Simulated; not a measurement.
## Sr and its substituted relatives

The calculation used DFT PBEsol, scalar-relativistic, plane waves, PAW. Settings: 420 eV cutoff, 12×12×4 k-mesh, Gaussian smearing of 0.10 eV, no spin polarisation.

The relaxed crystal:

```
Sr
1.0
     4.18985    0.00000    0.00000
    -2.09493    3.62852    0.00000
     0.00000    0.00000   13.72032
Sr
4
Direct
  0.00000 0.00000 0.00000
  0.33333 0.66667 0.25000
  0.00000 0.00000 0.50000
  0.66667 0.33333 0.75000
```

Each substitution replaces an element on all its sites; cell and atoms are then relaxed within the symmetry of the start. The crystals needn't be the stable forms of their compositions. Lengths are those of the primitive cell. Mesh and smearing follow each crystal's size and gap, and collinear spin was kept, from parallel moments, in Co alone; the others ran without spin polarisation.

Problem. Give the relaxed structure after Sr→Y.

Solution.
```
Y
1.0
     3.53814    0.00000    0.00000
    -1.76907    3.06412    0.00000
     0.00000    0.00000   11.39366
Y
4
Direct
  0.00000 0.00000 0.00000
  0.33333 0.66667 0.25000
  0.00000 0.00000 0.50000
  0.66667 0.33333 0.75000
```
Symmetry: P6_3/mmc, No. 194, hexagonal system. Conventional cell: a = 3.538 Å, b = 3.538 Å, c = 11.394 Å, α = 90.00°, β = 90.00°, γ = 120.00°. Around Y (site symmetry -3m) lie 12 Y at 3.51 to 3.54 Å. Y (site symmetry -6m2) has 12 Y at 3.51 to 3.54 Å as nearest neighbours.

Problem. Give the relaxed structure after Sr→Zn.

Solution.
```
Zn
1.0
     2.58713    0.00000    0.00000
    -1.29356    2.24052    0.00000
     0.00000    0.00000    9.88786
Zn
4
Direct
  0.00000 0.00000 0.00000
  0.33333 0.66667 0.25000
  0.00000 0.00000 0.50000
  0.66667 0.33333 0.75000
```
Symmetry: P6_3/mmc, No. 194, hexagonal system. The conventional cell has a = 2.587 Å, b = 2.587 Å, c = 9.888 Å, α = 90.00°, β = 90.00°, γ = 120.00°. Zn (site symmetry -3m) is surrounded by 12 Zn at 2.59 to 2.89 Å. Zn (site symmetry -6m2) has 12 Zn at 2.59 to 2.89 Å as nearest neighbours.

Cost: 5 of the runs behind this (PBEsol cell relaxation; inputs of 4 atoms) needed 26 s to 3 min of wall time each (median 37 s), on one thread of Arm Neoverse V1. Launch command: `dft run input.yaml --threads 1 --pin off --max-ram 2560MiB --backend cpu --events-out ev --progress --plain --runs-dir out`. The hosts were shared, so the times are rough. The program was a development build.
